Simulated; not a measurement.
# Band structure of SnIr

```
CELL_PARAMETERS angstrom
3.99409 0.00000 0.00000
-1.99704 3.45898 0.00000
0.00000 0.00000 5.64292
ATOMIC_POSITIONS crystal
Sn 0.66667 0.33333 0.75000
Sn 0.33333 0.66667 0.25000
Ir 0.00000 0.00000 0.50000
Ir 0.00000 0.00000 0.00000
```

Atoms are numbered in the order listed.

Structure from Materials Project entry mp-20033 (possibly hypothetical), not relaxed further.

No spin–orbit coupling, which matters for the heavy atoms here.

Method: DFT, PBEsol, all-electron LAPW, scalar-relativistic.

Settings: a Γ-centred 10×10×6 k mesh, Fermi–Dirac smearing of 0.05 eV, basis error target 1 meV/atom, no spin polarisation.

Points in fractions of the reciprocal vectors of this cell: Γ (0, 0, 0), M (0.5, 0, 0), K (0.333, 0.333, 0), A (0, 0, 0.5), L (0.5, 0, 0.5), H (0.333, 0.333, 0.5). The path joins them by straight lines in the order Γ–M–K–Γ–A–L–H–A–L; legs that retrace an earlier one aren't tabulated. Energies are in eV from the Fermi level.

**Question.** Metal or insulator at this level of theory?

**Answer.** No gap opens: metallic or semimetallic.

**Question.** Tabulate bands 58 to 65, counted from the lowest band of the run, along the path.

**Answer.** 
```tsv
k (1/Å)	point	band 58	band 59	band 60	band 61	band 62	band 63	band 64	band 65
0.00	Γ	-2.71	-1.88	-1.88	-0.47	-0.47	2.63	2.81	2.81
0.23		-2.75	-2.09	-1.80	-0.53	-0.47	1.62	2.43	2.53
0.45		-2.67	-2.50	-1.59	-0.64	-0.46	-0.16	1.40	2.07
0.68		-2.19	-2.16	-1.36	-1.23	-0.73	-0.44	0.19	0.72
0.91	M	-1.69	-1.68	-1.48	-1.26	-0.86	-0.72	-0.57	-0.42
1.04		-1.92	-1.71	-1.50	-0.87	-0.72	-0.71	-0.61	-0.44
1.17		-2.38	-1.62	-1.10	-0.90	-0.73	-0.70	-0.48	0.02
1.30		-2.70	-1.44	-0.94	-0.93	-0.70	-0.66	-0.54	0.82
1.43	K	-2.79	-1.19	-1.19	-0.97	-0.60	-0.60	-0.53	1.67
1.69		-2.57	-1.67	-1.30	-1.03	-0.68	-0.51	-0.30	0.99
1.96		-2.68	-2.40	-1.45	-0.76	-0.65	-0.47	0.90	1.93
2.22		-2.77	-2.16	-1.77	-0.55	-0.47	1.34	2.25	2.50
2.48	Γ	-2.71	-1.88	-1.88	-0.47	-0.47	2.63	2.81	2.81
2.62		-2.66	-1.99	-1.99	-0.66	-0.66	2.29	3.09	3.09
2.76		-2.50	-2.29	-2.29	-1.07	-1.07	1.65	3.59	3.76
2.90		-2.72	-2.25	-2.25	-1.51	-1.51	1.27	2.47	4.58
3.04	A	-3.11	-1.91	-1.91	-1.91	-1.91	1.57	1.57	5.41
3.27		-2.96	-1.97	-1.97	-1.88	-1.88	1.95	1.95	4.07
3.49		-2.86	-2.08	-2.08	-1.75	-1.75	1.52	1.52	3.38
3.72		-2.88	-1.98	-1.98	-1.52	-1.52	-0.20	-0.20	3.17
3.95	L	-2.94	-1.53	-1.53	-1.39	-1.39	-1.24	-1.24	2.84
4.08		-2.93	-1.69	-1.69	-1.37	-1.37	-1.07	-1.07	2.35
4.21		-2.94	-1.83	-1.83	-1.49	-1.49	-0.68	-0.68	1.55
4.34		-2.96	-1.89	-1.89	-1.65	-1.65	-0.22	-0.22	0.85
4.47	H	-2.98	-1.83	-1.83	-1.81	-1.81	0.20	0.20	0.35
4.73		-2.90	-2.02	-2.02	-1.36	-1.36	-0.24	-0.24	1.30
5.00		-2.84	-2.04	-2.04	-1.67	-1.67	1.33	1.33	2.27
5.26		-2.93	-1.97	-1.97	-1.88	-1.88	2.06	2.06	3.77
5.52	A	-3.11	-1.91	-1.91	-1.91	-1.91	1.57	1.57	5.41
```

Time and hardware: the run behind this (4 atoms in its input) took 2.9 min of wall time on one thread (processor not recorded). Command: `dft run input.yaml --threads 1 --pin off --max-ram 3072MiB --backend cpu --events-out ev --progress --plain --runs-dir out`. The program was a development build.
